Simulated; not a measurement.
A 6-atom cell of YOF (P4/nmm) from a materials database at its r2SCAN geometry, run at 2 levels of theory. Calculated for a static, non-magnetic cell.

The r2SCAN input:
```yaml
crystal:
  lattice:
    - [3.8331251877, 0.0, 0.0]
    - [0.0, 3.8331251877, 0.0]
    - [0.0, 0.0, 5.4501434627]
  atoms:
    - { symbol: "Y", position: [0.5, 0.0, 0.7113252819] }
    - { symbol: "Y", position: [0.0, 0.5, 0.2886747181] }
    - { symbol: O, position: [0.0, 0.0, 0.5] }
    - { symbol: O, position: [0.5, 0.5, 0.5] }
    - { symbol: F, position: [0.5, 0.5, 0.0] }
    - { symbol: F, position: [0.0, 0.0, 0.0] }
kpoints:
  mp_grid: { grid: [6, 6, 6] }
  band_path:
    path:
      - [0.0, 0.0, 0.0]
      - [0.0, 0.5, 0.0]
      - [0.5, 0.5, 0.0]
      - [0.0, 0.0, 0.5]
      - [0.0, 0.5, 0.5]
      - [0.5, 0.5, 0.5]
      - [0.244792, 0.244792, -0.5]
    npoints: 1
hamiltonian:
  xc: r2scan
scf:
  occupations: { method: fixed }
  n_extra_bands: 5
output:
  forces: true
  stress: true
  eigenvalues: true
```

Main results, then, where recorded, the levels near the gap in eV from the Fermi energy (columns number the bands from 0), one row a point of the path (Γ, X, M, Z, R, A, A–Z (0.51)):
```
Crystal: 6 atoms, lattice volume = 80.078 Å³
Symmetry: 16 space group operations
Space group: P4/nmm (ITA 129)
```
```
Basis set: ecut = 500 eV, 1979 PW (Γ)
k-points: 40 of 216
SCF 1 converged in 7 iterations: F = -10490.328369 eV  dr2 = 2.16e-8
Free energy (F): -10490.328369 eV
Fermi energy:    7.941846 eV
--- Forces (eV/Å), atoms counted from 1 ---
  atom   1  Y       0.00000      0.00000      0.00084
  atom   2  Y       0.00000      0.00000    -0.00084
  atom   3  O       0.00000      0.00000      0.00000
  atom   4  O       0.00000      0.00000      0.00000
  atom   5  F       0.00000      0.00000      0.00000
  atom   6  F       0.00000      0.00000      0.00000
--- Stress (GPa, compression-positive) ---
        0.020466       0.000000       0.000000
        0.000000       0.020466       0.000000
        0.000000       0.000000       0.015094
  P = ⅓ Tr σ = 0.0187 GPa (0.187 kbar)
```
```tsv
band_19	band_20	band_21	band_22	band_23	band_24	band_25	band_26
-2.412	-1.569	-1.024	-0.211	-0.211	5.626	6.205	6.365
-1.735	-1.687	-1.687	-0.679	-0.679	6.086	6.086	7.238
-2.555	-0.591	-0.591	-0.285	-0.285	5.682	5.682	7.384
-2.267	-2.267	-1.965	-0.101	-0.101	6.206	6.627	6.870
-1.899	-1.555	-1.555	-0.972	-0.972	6.945	6.945	7.123
-2.868	-0.772	-0.772	-0.314	-0.314	6.090	6.090	7.476
-1.750	-1.611	-1.562	-1.459	0.035	6.082	6.720	6.886
```

With r2SCAN the valence top lies at A–Z (0.51 of the way from A) and the conduction bottom at Γ, 5.59 eV higher; the smallest vertical gap, at Γ, is 5.84 eV.

Question: Another run on the same cell gave
```
Basis set: ecut = 420 eV, 1539 PW (Γ)
k-points: 18 of 64
SCF 1 stopped early in 2 iterations: F = -10461.609900 eV  dr2 = 2.67e-4
SCF 2 stopped early in 6 iterations: F = -10466.229027 eV  dr2 = 7.52e-6
hybrid outer 1: dexx = +3.250e-2 eV, tail = 5.10e-5 eV
SCF 3 converged in 7 iterations: F = -10466.229298 eV  dr2 = 5.77e-10
hybrid outer 2: dexx = +1.924e-6 eV, tail = 1.90e-8 eV, Δε = 2.40e-3 eV, ΔF = 2.31e-3 eV/Å
Free energy (F): -10466.229298 eV
Fermi energy:    6.859481 eV
--- Forces (eV/Å), atoms counted from 1 ---
  atom   1  Y       0.00000      0.00000    -0.20759
  atom   2  Y       0.00000      0.00000      0.20759
  atom   3  O       0.00000      0.00000      0.00000
  atom   4  O       0.00000      0.00000      0.00000
  atom   5  F       0.00000      0.00000      0.00000
  atom   6  F       0.00000      0.00000      0.00000
--- Stress (GPa, compression-positive) ---
       -0.496022       0.000000       0.000000
        0.000000      -0.496022       0.000000
        0.000000       0.000000      -0.241232
  P = ⅓ Tr σ = -0.4111 GPa (-4.111 kbar)
```
```tsv
band_19	band_20	band_21	band_22	band_23	band_24	band_25	band_26
-2.632	-1.734	-1.164	-0.249	-0.249	7.363	8.123	8.252
-1.888	-1.843	-1.843	-0.793	-0.793	7.982	7.982	9.229
-2.793	-0.678	-0.678	-0.330	-0.330	7.583	7.583	9.241
-2.507	-2.507	-2.130	-0.140	-0.140	8.134	8.533	8.717
-2.057	-1.713	-1.713	-1.103	-1.103	8.906	8.906	9.108
-3.109	-0.870	-0.870	-0.359	-0.359	8.013	8.013	9.350
-1.902	-1.749	-1.713	-1.611	0.000	7.973	8.669	8.862
```
Which level of theory and mesh gave it?

Answer: It is PBE0, judged by the exchange loop and the size of the gap (a near hybrid could fit too), on 4×4×4; the blocks that differ from the first input, but for the band path:
```yaml
kpoints:
  mp_grid: { grid: [4, 4, 4] }
hamiltonian:
  xc: pbe0
```
PBE0 gives an indirect gap of 7.36 eV, from A–Z (0.51 of the way from A) to Γ; the least direct gap is 7.61 eV at Γ. The mean stress, -0.4 GPa, is small, and the program warns that its thresholds are loose for a hybrid's stress.

The hybrids run on coarser meshes, which limits their stresses and small splittings of levels.

Totals of different functionals can't be compared.

Wall time of the runs with 6 atoms in the input: PBE band structure, 1.7 s; r2SCAN single point, 2.6 s; PBE relaxation, 5.9 s; r2SCAN relaxation, 9.9 s; PBE0 single point, 31 s. They ran on 4 threads of AMD EPYC 9R45 (Zen 5). Launch command: `dft run input.yaml --threads 4 --pin off --max-ram 6451MiB --backend cpu --events-out ev --progress --plain --runs-dir out`. Each time covers all that its run computed. The hosts were shared, so the times are rough. The program was a development build.
